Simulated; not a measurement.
# LaGaO3: the cell at several levels of theory, part 3 of 3

Plane waves. Earlier steps stand in the parts before.

### Step 5. Relaxing with LDA

The cell of step 2 is the starting point.

input.yaml reads:

```yaml
crystal:
  lattice:
    - [3.9139466889, 0.0, 0.0]
    - [0.0, 3.9139466889, 0.0]
    - [0.0, 0.0, 3.9139466889]
  atoms:
    - { symbol: La, position: [0.5, 0.5, 0.5] }
    - { symbol: Ga, position: [0.0, 0.0, 0.0] }
    - { symbol: O, position: [0.0, 0.5, 0.0] }
    - { symbol: O, position: [0.0, 0.0, 0.5] }
    - { symbol: O, position: [0.5, 0.0, 0.0] }
kpoints:
  mp_grid: { grid: [6, 6, 6] }
hamiltonian:
  xc: lda
scf:
  occupations: { method: fermi_dirac, width: 0.02 }
relax:
  f_tol: 0.005
  cell: {}
```

Run with:

```sh
$ dft run input.yaml --threads 4 --pin off --max-ram 5529MiB --backend cpu --events-out ev --progress --plain --runs-dir out
```

Output:

```text
Warning: RAYON_NUM_THREADS=4 ignored (pool sized by the plan → 4); use --threads N
Engine: dft, aarch64-unknown-linux-gnu
Pseudopotentials: kind: paw
Pseudopotential: La, paw, valence charge 11, recommended cutoff 420 eV (normal), La.paw
Pseudopotential: Ga, paw, valence charge 13, recommended cutoff 420 eV (normal), Ga.paw
Pseudopotential: O, paw, valence charge 6, recommended cutoff 420 eV (normal), O.paw
Functional definition: SPW92
  exchange = slater_x
  correlation = pw_c
Crystal: 5 atoms, lattice volume = 59.958 Å³
Basis set: ecut = 420 eV, 1189 PW (Γ)
Bands: 26, of which v1, the nominal top of the filled ones, is band 21 counted from 1 (20 counted from 0)
Symmetry: 48 space group operations
Space group: Pm-3m (ITA 221), of the structure as read, at distance tolerance 3.9e-5 Å
k-points: 20 of 216
Non-local potential: La, projectors of the file, l = 0: 3, l = 1: 2, l = 2: 2, l = 3: 3
Non-local potential: Ga, projectors of the file, l = 0: 2, l = 1: 2, l = 2: 3, l = 3: 1
Non-local potential: O, projectors of the file, l = 0: 2, l = 1: 2, l = 2: 1
PAW form: soft (Blöchl's): semilocal exchange-correlation on the pseudo side does not see the compensation charge
PAW frozen core: La, regenerated for the run's functional, and the local potential with it (the file was generated under x = pbe(κ = 0.804, μ = 0.2195149727645171), c = pbe(β = 0.06672455060314922))
PAW frozen core: Ga, regenerated for the run's functional, and the local potential with it (the file was generated under x = pbe(κ = 0.804, μ = 0.2195149727645171), c = pbe(β = 0.06672455060314922))
PAW frozen core: O, regenerated for the run's functional, and the local potential with it (the file was generated under x = pbe(κ = 0.804, μ = 0.2195149727645171), c = pbe(β = 0.06672455060314922))
PAW one-centre angular grid: La, 590 points (default); XC on 64 Gauss nodes
PAW one-centre angular grid: Ga, 590 points (default); XC on 64 Gauss nodes
PAW one-centre angular grid: O, 110 points (default); XC on 64 Gauss nodes
Initial density: superposition of atomic densities (neutral atoms: chi_scale 0, normalization atom), corrected by the library's trained network
Initial wavefunctions: pseudopotential atomic-orbital guess
Functional: x = slater, c = lda
SCF iter   1: F=—  HF=-11455.091668 eV  |F-HF|=—  |Δ(HF+E_count)|=         —  Δρ=2.04e-2  dr2=2.29e-1  ethr=1.77e-3  ⟨swp⟩=4.8  Hψ=2191  notcnv=0
preconditioner: auto → Resta (q_TF=auto, 2.571 Å⁻¹)  ε∞=6.3  [insulator: Δε(μ)=3.017 eV  Ē_g=13.520 eV  σ=0.020 eV  W_gap=1.00  n_scr=18 (ndim 8)  ℏωp=31.1 eV  f_vac=0.000  D(μ)=0.00/eV (n_scr^D=0)  ε∞_Penn≈6.3]
SCF iter   2: F=—  HF=-11455.038058 eV  |F-HF|=—  |Δ(HF+E_count)|=   5.36e-2  Δρ=5.48e-3  dr2=6.67e-3  ethr=5.45e-4  ⟨swp⟩=2.2  Hψ=969  notcnv=0  defer=13
SCF iter   3: F=—  HF=-11455.036213 eV  |F-HF|=—  |Δ(HF+E_count)|=   1.84e-3  Δρ=2.33e-3  dr2=1.59e-3  ethr=1.59e-5  ⟨swp⟩=2.1  Hψ=1016  notcnv=0  defer=13
SCF iter   4: F=—  HF=-11455.035841 eV  |F-HF|=—  |Δ(HF+E_count)|=   3.72e-4  Δρ=6.07e-4  dr2=8.92e-5  ethr=3.79e-6  ⟨swp⟩=2.0  Hψ=876  notcnv=0  defer=13
SCF iter   5: F=—  HF=-11455.035745 eV  |F-HF|=—  |Δ(HF+E_count)|=   9.63e-5  Δρ=1.28e-4  dr2=6.39e-6  ethr=2.12e-7  ⟨swp⟩=2.0  Hψ=794  notcnv=0  defer=13
SCF iter   6: F=—  HF=-11455.035746 eV  |F-HF|=—  |Δ(HF+E_count)|=   4.22e-7  Δρ=3.02e-5  dr2=4.07e-7  ethr=1.52e-8  ⟨swp⟩=2.3  Hψ=892  notcnv=0  defer=13
SCF iter   7: F=-11455.035746 eV  HF=-11455.035746 eV  |F-HF|=5.11e-9  |Δ(HF+E_count)|=   1.26e-8  Δρ=6.32e-6  dr2=1.18e-8  ethr=2.38e-10  ⟨swp⟩=4.0  Hψ=1853  notcnv=0
SCF 1 converged in 7 iterations: F = -11455.035746 eV  dr2 = 1.18e-8
relax step   1: F+E_penalty+E_count = -11455.03574555 eV  Δ(F+E_penalty+E_count) = +0.000e0 eV  max|allowed force component| = 2.193e-29 eV/Å  Δτ_max = 0.0000 Å  P = -12.112 GPa  Ω = 59.958 Å³  (7 SCF iters, dr2 threshold 1.00e-7 eV, accepted)
Crystal: 5 atoms, lattice volume = 56.369 Å³
Basis set: ecut = 420 eV, 1141 PW (Γ)
Initial density: handed on by an earlier stage of this run
Initial wavefunctions: those handed on with the density
iter 1 solved again at ethr=4.23e-5 eV; its pass at ethr=3.10e-3 eV (dr2=1.78e-2 eV) is discarded
SCF iter   1: F=—  HF=-11455.211054 eV  |F-HF|=—  |Δ(HF+E_count)|=         —  Δρ=7.26e-3  dr2=1.84e-2  ethr=4.23e-5  ⟨swp⟩=1.0  Hψ=3289  notcnv=0
preconditioner: auto → Resta (q_TF=auto, 2.598 Å⁻¹)  ε∞=6.2  [insulator: Δε(μ)=3.433 eV  Ē_g=14.048 eV  σ=0.020 eV  W_gap=1.00  n_scr=18 (ndim 8)  ℏωp=32.1 eV  f_vac=0.000  D(μ)=0.00/eV (n_scr^D=0)  ε∞_Penn≈6.2]
SCF iter   2: F=—  HF=-11455.205393 eV  |F-HF|=—  |Δ(HF+E_count)|=   5.66e-3  Δρ=2.05e-3  dr2=1.79e-3  ethr=4.23e-5  ⟨swp⟩=2.0  Hψ=1020  notcnv=0
SCF iter   3: F=—  HF=-11455.204990 eV  |F-HF|=—  |Δ(HF+E_count)|=   4.03e-4  Δρ=1.14e-3  dr2=5.35e-4  ethr=4.25e-6  ⟨swp⟩=2.1  Hψ=795  notcnv=0
SCF iter   4: F=—  HF=-11455.204860 eV  |F-HF|=—  |Δ(HF+E_count)|=   1.30e-4  Δρ=1.67e-4  dr2=1.03e-5  ethr=1.27e-6  ⟨swp⟩=2.1  Hψ=885  notcnv=0
SCF iter   5: F=—  HF=-11455.204859 eV  |F-HF|=—  |Δ(HF+E_count)|=   4.10e-7  Δρ=6.74e-5  dr2=1.49e-6  ethr=2.44e-8  ⟨swp⟩=2.0  Hψ=894  notcnv=0
SCF iter   6: F=-11455.204858 eV  HF=-11455.204858 eV  |F-HF|=2.48e-7  |Δ(HF+E_count)|=   9.85e-7  Δρ=1.47e-5  dr2=9.47e-8  ethr=1.19e-9  ⟨swp⟩=4.7  Hψ=1883  notcnv=0
SCF 2 converged in 6 iterations: F = -11455.204858 eV  dr2 = 9.47e-8
relax step   2: F+E_penalty+E_count = -11455.20485796 eV  Δ(F+E_penalty+E_count) = -1.691e-1 eV  max|allowed force component| = 1.112e-29 eV/Å  Δτ_max = 0.0000 Å  P = -0.552 GPa  Ω = 56.369 Å³  energy of the carried Pulay correction = +2.028e-2 eV  (6 SCF iters, dr2 threshold 5.00e-7 eV, accepted)
Crystal: 5 atoms, lattice volume = 56.209 Å³
Basis set: ecut = 420 eV, 1045 PW (Γ)
iter 1 solved again at ethr=1.26e-7 eV; its pass at ethr=3.10e-3 eV (dr2=5.31e-5 eV) is discarded
SCF iter   1: F=—  HF=-11455.206058 eV  |F-HF|=—  |Δ(HF+E_count)|=         —  Δρ=3.55e-4  dr2=4.53e-5  ethr=1.26e-7  ⟨swp⟩=2.0  Hψ=3164  notcnv=0
preconditioner: auto → Resta (q_TF=auto, 2.599 Å⁻¹)  ε∞=6.2  [insulator: Δε(μ)=3.373 eV  Ē_g=14.053 eV  σ=0.020 eV  W_gap=1.00  n_scr=18 (ndim 8)  ℏωp=32.1 eV  f_vac=0.000  D(μ)=0.00/eV (n_scr^D=0)  ε∞_Penn≈6.2]
SCF iter   2: F=—  HF=-11455.206044 eV  |F-HF|=—  |Δ(HF+E_count)|=   1.47e-5  Δρ=9.47e-5  dr2=4.15e-6  ethr=1.08e-7  ⟨swp⟩=2.0  Hψ=920  notcnv=0
SCF iter   3: F=—  HF=-11455.206043 eV  |F-HF|=—  |Δ(HF+E_count)|=   9.12e-7  Δρ=5.39e-5  dr2=1.30e-6  ethr=1.19e-9  ⟨swp⟩=4.0  Hψ=1847  notcnv=0
SCF iter   4: F=-11455.206042 eV  HF=-11455.206042 eV  |F-HF|=3.15e-9  |Δ(HF+E_count)|=   3.00e-7  Δρ=8.10e-6  dr2=2.27e-8  ethr=1.19e-9  ⟨swp⟩=4.0  Hψ=1827  notcnv=0
SCF 3 converged in 4 iterations: F = -11455.206042 eV  dr2 = 2.27e-8
relax step   3: F+E_penalty+E_count = -11455.20604249 eV  Δ(F+E_penalty+E_count) = -1.185e-3 eV  max|allowed force component| = 2.472e-29 eV/Å  Δτ_max = 0.0000 Å  P = +0.059 GPa  Ω = 56.209 Å³  energy of the carried Pulay correction = +2.122e-2 eV  (4 SCF iters, dr2 threshold 5.00e-7 eV, accepted)
Crystal: 5 atoms, lattice volume = 56.224 Å³
iter 1 solved again at ethr=1.16e-9 eV; its pass at ethr=3.10e-3 eV (dr2=4.86e-7 eV) is discarded
SCF iter   1: F=—  HF=-11455.205955 eV  |F-HF|=—  |Δ(HF+E_count)|=         —  Δρ=3.55e-5  dr2=4.13e-7  ethr=1.16e-9  ⟨swp⟩=2.1  Hψ=3160  notcnv=0
preconditioner: auto → Resta (q_TF=auto, 2.599 Å⁻¹)  ε∞=6.2  [insulator: Δε(μ)=3.370 eV  Ē_g=14.051 eV  σ=0.020 eV  W_gap=1.00  n_scr=18 (ndim 8)  ℏωp=32.1 eV  f_vac=0.000  D(μ)=0.00/eV (n_scr^D=0)  ε∞_Penn≈6.2]
SCF iter   2: F=—  HF=-11455.205955 eV  |F-HF|=—  |Δ(HF+E_count)|=   1.33e-7  Δρ=9.07e-6  dr2=2.04e-8  ethr=9.84e-10  ⟨swp⟩=2.0  Hψ=920  notcnv=0
SCF iter   3: F=-11455.205955 eV  HF=-11455.205955 eV  |F-HF|=2.66e-9  |Δ(HF+E_count)|=   7.36e-9  Δρ=4.52e-6  dr2=4.59e-9  ethr=2.05e-11  ⟨swp⟩=4.0  Hψ=1840  notcnv=0
SCF 4 converged in 3 iterations: F = -11455.205955 eV  dr2 = 4.59e-9
relax step   4: F+E_penalty+E_count = -11455.20595530 eV  Δ(F+E_penalty+E_count) = +8.718e-5 eV  max|allowed force component| = 6.626e-30 eV/Å  Δτ_max = 0.0000 Å  P = -0.000 GPa  Ω = 56.224 Å³  energy of the carried Pulay correction = +2.113e-2 eV  (3 SCF iters, dr2 threshold 8.62e-9 eV, accepted)
Initial wavefunctions: pseudopotential atomic-orbital guess (no wavefunctions were taken with the density)
iter 1 solved again at ethr=7.37e-8 eV; its pass at ethr=3.10e-3 eV (dr2=3.09e-5 eV) is discarded
SCF iter   1: F=—  HF=-11455.190859 eV  |F-HF|=—  |Δ(HF+E_count)|=         —  Δρ=5.71e-4  dr2=2.70e-5  ethr=7.37e-8  ⟨swp⟩=3.1  Hψ=3887  notcnv=0
preconditioner: auto → Resta (q_TF=auto, 2.599 Å⁻¹)  ε∞=6.2  [insulator: Δε(μ)=3.369 eV  Ē_g=14.051 eV  σ=0.020 eV  W_gap=1.00  n_scr=18 (ndim 8)  ℏωp=32.1 eV  f_vac=0.000  D(μ)=0.00/eV (n_scr^D=0)  ε∞_Penn≈6.2]
SCF iter   2: F=—  HF=-11455.190857 eV  |F-HF|=—  |Δ(HF+E_count)|=   1.65e-6  Δρ=2.79e-4  dr2=8.88e-6  ethr=6.42e-8  ⟨swp⟩=2.0  Hψ=914  notcnv=0
SCF iter   3: F=—  HF=-11455.190857 eV  |F-HF|=—  |Δ(HF+E_count)|=   7.33e-7  Δρ=1.09e-4  dr2=8.94e-7  ethr=2.11e-8  ⟨swp⟩=2.2  Hψ=725  notcnv=0
SCF iter   4: F=—  HF=-11455.190855 eV  |F-HF|=—  |Δ(HF+E_count)|=   1.11e-6  Δρ=7.43e-6  dr2=2.42e-8  ethr=2.13e-9  ⟨swp⟩=2.0  Hψ=800  notcnv=0
SCF iter   5: F=—  HF=-11455.190855 eV  |F-HF|=—  |Δ(HF+E_count)|=   1.31e-8  Δρ=1.96e-6  dr2=1.84e-9  ethr=5.76e-11  ⟨swp⟩=2.0  Hψ=921  notcnv=0
SCF iter   6: F=—  HF=-11455.190855 eV  |F-HF|=—  |Δ(HF+E_count)|=  7.24e-10  Δρ=7.00e-7  dr2=1.82e-10  ethr=4.38e-12  ⟨swp⟩=2.0  Hψ=883  notcnv=0
SCF iter   7: F=-11455.190855 eV  HF=-11455.190855 eV  |F-HF|=1.82e-12  |Δ(HF+E_count)|=  1.42e-10  Δρ=8.47e-8  dr2=2.97e-12  ethr=1.00e-12  ⟨swp⟩=4.5  Hψ=1848  notcnv=0
SCF 5 converged in 7 iterations: F = -11455.190855 eV  dr2 = 2.97e-12
relax step   5: F+E_penalty+E_count = -11455.19085544 eV  Δ(F+E_penalty+E_count) = +1.510e-2 eV  max|allowed force component| = 3.800e-30 eV/Å  Δτ_max = 0.0000 Å  P = -0.468 GPa  Ω = 56.224 Å³  stress off target by 4.68e-1 GPa  SCF on the basis re-selected at this cell (its energy is not comparable with the rows above)  (7 SCF iters)
basis re-selected at this cell: Δ(F+E_penalty+E_count) = +1.510e-2 eV, ΔP = -0.468 GPa vs the last step (what re-selecting the basis moved, of the pressure what is left beyond the Pulay correction that the steps carried, after the strain that the cell walked since its last selection, with what the two solves' SCF thresholds leave and, on support functions, any second-order correction that the steps lacked; it is no measure of the basis error at this ecutwfc). This SCF's stress stands 4.68e-1 GPa from its target on what of the cell is left free (relax.cell.stress_tol is 5.00e-2 GPa) and its largest allowed force component is 3.80e-30 eV/Å (relax.f_tol is 5.00e-3 eV/Å): not within both, so this SCF does not close the relaxation
Crystal: 5 atoms, lattice volume = 56.102 Å³
iter 1 solved again at ethr=7.45e-8 eV; its pass at ethr=3.10e-3 eV (dr2=3.13e-5 eV) is discarded
SCF iter   1: F=—  HF=-11455.191734 eV  |F-HF|=—  |Δ(HF+E_count)|=         —  Δρ=2.82e-4  dr2=2.83e-5  ethr=7.45e-8  ⟨swp⟩=2.0  Hψ=3178  notcnv=0
preconditioner: auto → Resta (q_TF=auto, 2.600 Å⁻¹)  ε∞=6.2  [insulator: Δε(μ)=3.371 eV  Ē_g=14.063 eV  σ=0.020 eV  W_gap=1.00  n_scr=18 (ndim 8)  ℏωp=32.1 eV  f_vac=0.000  D(μ)=0.00/eV (n_scr^D=0)  ε∞_Penn≈6.2]
SCF iter   2: F=—  HF=-11455.191725 eV  |F-HF|=—  |Δ(HF+E_count)|=   8.64e-6  Δρ=7.49e-5  dr2=2.35e-6  ethr=6.74e-8  ⟨swp⟩=2.0  Hψ=919  notcnv=0
SCF iter   3: F=—  HF=-11455.191725 eV  |F-HF|=—  |Δ(HF+E_count)|=   5.24e-7  Δρ=4.16e-5  dr2=7.05e-7  ethr=1.19e-9  ⟨swp⟩=4.0  Hψ=1830  notcnv=0
SCF iter   4: F=-11455.191724 eV  HF=-11455.191724 eV  |F-HF|=2.99e-9  |Δ(HF+E_count)|=   1.65e-7  Δρ=6.10e-6  dr2=1.29e-8  ethr=1.19e-9  ⟨swp⟩=4.0  Hψ=1799  notcnv=0
SCF 6 converged in 4 iterations: F = -11455.191724 eV  dr2 = 1.29e-8
relax step   6: F+E_penalty+E_count = -11455.19172444 eV  Δ(F+E_penalty+E_count) = -8.690e-4 eV  max|allowed force component| = 1.838e-29 eV/Å  Δτ_max = 0.0000 Å  P = +0.002 GPa  Ω = 56.102 Å³  energy of the carried Pulay correction = +6.909e-4 eV  (4 SCF iters, dr2 threshold 5.00e-7 eV, accepted)
iter 1 solved again at ethr=7.41e-9 eV; its pass at ethr=3.10e-3 eV (dr2=3.11e-6 eV) is discarded
SCF iter   1: F=—  HF=-11455.191039 eV  |F-HF|=—  |Δ(HF+E_count)|=         —  Δρ=2.55e-5  dr2=6.79e-8  ethr=7.41e-9  ⟨swp⟩=3.5  Hψ=3896  notcnv=0
preconditioner: auto → Resta (q_TF=auto, 2.600 Å⁻¹)  ε∞=6.2  [insulator: Δε(μ)=3.368 eV  Ē_g=14.063 eV  σ=0.020 eV  W_gap=1.00  n_scr=18 (ndim 8)  ℏωp=32.1 eV  f_vac=0.000  D(μ)=0.00/eV (n_scr^D=0)  ε∞_Penn≈6.2]
SCF iter   2: F=—  HF=-11455.191039 eV  |F-HF|=—  |Δ(HF+E_count)|=   1.26e-8  Δρ=1.25e-5  dr2=2.19e-8  ethr=1.62e-10  ⟨swp⟩=2.0  Hψ=940  notcnv=0
SCF iter   3: F=—  HF=-11455.191039 eV  |F-HF|=—  |Δ(HF+E_count)|=  1.20e-10  Δρ=5.33e-6  dr2=3.61e-9  ethr=5.22e-11  ⟨swp⟩=2.5  Hψ=815  notcnv=0
SCF iter   4: F=—  HF=-11455.191039 eV  |F-HF|=—  |Δ(HF+E_count)|=  2.07e-10  Δρ=5.17e-7  dr2=1.52e-10  ethr=8.59e-12  ⟨swp⟩=2.9  Hψ=924  notcnv=0
SCF iter   5: F=-11455.191039 eV  HF=-11455.191039 eV  |F-HF|=3.64e-11  |Δ(HF+E_count)|=  2.55e-11  Δρ=2.76e-7  dr2=2.35e-11  ethr=1.00e-12  ⟨swp⟩=4.4  Hψ=1868  notcnv=0
SCF 7 converged in 5 iterations: F = -11455.191039 eV  dr2 = 2.35e-11
relax step   7: F+E_penalty+E_count = -11455.19103859 eV  Δ(F+E_penalty+E_count) = +6.859e-4 eV  max|allowed force component| = 2.149e-29 eV/Å  Δτ_max = 0.0000 Å  P = -0.009 GPa  Ω = 56.102 Å³  stress off target by 9.00e-3 GPa  SCF on the basis re-selected at this cell (its energy is not comparable with the rows above)  (5 SCF iters)
basis re-selected at this cell: Δ(F+E_penalty+E_count) = +6.859e-4 eV, ΔP = -0.011 GPa vs the last step (what re-selecting the basis moved, of the pressure what is left beyond the Pulay correction that the steps carried, after the strain that the cell walked since its last selection, with what the two solves' SCF thresholds leave and, on support functions, any second-order correction that the steps lacked; it is no measure of the basis error at this ecutwfc). This SCF's stress stands 9.00e-3 GPa from its target on what of the cell is left free (relax.cell.stress_tol is 5.00e-2 GPa) and its largest allowed force component is 2.15e-29 eV/Å (relax.f_tol is 5.00e-3 eV/Å): within both
SCF converged after 5 iterations
Free energy (F): -11455.191039 eV
Harris-Foulkes:  -11455.191039 eV  (|F-HF|=3.64e-11)
Internal energy: -11455.191039 eV  (E = F + TS)
E sigma→0 (E₀):  -11455.191039 eV
Fermi energy:    13.578265 eV
--- Per-component energies (eV) ---
  E_band       = 88.152119
  E_kinetic    = 837.491440
  E_local      = -2933.877222  (includes V_loc(G=0)·N_el)
  E_nonlocal   = 686.970022
  E_hartree    = 1298.771630
  E_xc         = -426.545061
  E_vxc        = -488.603677  (∫ρ·V_xc dr)
  E_paw        = -7610.246396  (= ΣΔE_a)
  E_vpaw       = -611.379078  (= ΣTr[D̂ρ^β])
  E_aug_tail   = 0.007558  (compensation charges beyond the density's cutoff)
  E_ewald      = -3310.104971
  E_core_change = 2.341961  (= ΣΔE_core)
  E_smearing   = -0.000000  (= −TS)
  E_closure    = -0.000000  (closes the sum)
  Σ components = -11455.191039   (vs F -11455.191039, Δ=0.00e0)
--- Forces (eV/Å), atoms counted from 1 ---
  atom   1  La     0.00000000    -0.00000000     0.00000000
  atom   2  Ga     0.00000000    -0.00000000     0.00000000
  atom   3  O      0.00000000    -0.00000000    -0.00000000
  atom   4  O      0.00000000     0.00000000     0.00000000
  atom   5  O      0.00000000     0.00000000     0.00000000
  max |Σ_I F_I| component: 3.98e-29 eV/Å
--- Stress (GPa, compression-positive) ---
       -0.009004      -0.000000      -0.000000
       -0.000000      -0.009004       0.000000
       -0.000000       0.000000      -0.009004
  P = ⅓ Tr σ = -0.0090 GPa (-0.090 kbar)
--- Relaxed structure (5 steps of the walk, 5 accepted, 2 SCFs on fresh bases) ---
  F+E_penalty+E_count = -11455.19103859 eV   max|allowed force component| = 2.149e-29 eV/Å   (the final SCF, on the basis selected at the relaxed cell)
  cell:  # Å, volume = 56.1017 Å³
    - [3.8281778707826652, -6.61235947572951e-33, 7.71375066267596e-34]
    - [-5.585196838722984e-33, 3.8281778707826652, -2.5679065925163143e-34]
    - [7.71375066267596e-34, -2.5679065925163143e-34, 3.8281778707826652]
  atoms:
    - { symbol: La, position: [0.49999999999999994, 0.49999999999999994, 0.49999999999999994] }
    - { symbol: Ga, position: [-5.612818606445118e-47, 6.560913565427535e-36, 3.280456782663895e-35] }
    - { symbol: O, position: [1.8645206617603157e-47, 0.49999999999999994, 6.560913565324749e-35] }
    - { symbol: O, position: [-4.890090313584681e-47, 6.560913565313788e-36, 0.49999999999999994] }
    - { symbol: O, position: [0.49999999999999994, 7.2170049218717e-35, 6.560913565324749e-35] }
```

It took 4.3 s on 4 threads of Arm Neoverse V1, shared host; peak memory 0.39 GiB.

The steps:

| step | energy change (meV/atom) | largest force (eV/Å) | pressure (GPa) | volume (Å³/atom) |
| --- | --- | --- | --- | --- |
| 1 | 0.0 | 0.0000 | -12.11 | 11.992 |
| 2 | -33.8 | 0.0000 | -0.55 | 11.274 |
| 3 | -34.1 | 0.0000 | 0.06 | 11.242 |
| 4 | -34.0 | 0.0000 | 0.00 | 11.245 |
| 5 | -31.0 | 0.0000 | -0.47 | 11.245 |
| 6 | -31.2 | 0.0000 | 0.00 | 11.220 |
| 7 | -31.1 | 0.0000 | -0.01 | 11.220 |

Steps 5, 7 solve the same cell on a plane-wave basis chosen anew, so the energy can jump there without a move.

The table lists every geometry solved, with passes on a fresh basis, whose energies don't compare exactly with the rows above.

|  | before | after | change |
| --- | --- | --- | --- |
| a (Å) | 3.914 | 3.828 | -2.19 % |
| volume (Å³/atom) | 11.992 | 11.220 | -6.43 % |
| shortest distance (Å) | 1.957 | 1.914 | -2.19 % |
| space group | Pm-3m | Pm-3m | same |

### Step 6. All levels compared

The summary covers parts 1 to 3.

```
 level  a (Å)  volume (Å³/atom)  space group  SCF geometries
   PBE  3.914            11.992        Pm-3m               3
r2SCAN  3.878            11.666        Pm-3m               4
PBEsol  3.865            11.544        Pm-3m               6
   LDA  3.828            11.220        Pm-3m               7
```

**Reading.** From the start to the first minimum the volume moved by +0.0 %. The volume runs from LDA (least) to PBE (most), a spread of 6.9 %, or 2.2 % in length if all axes shared it alike.
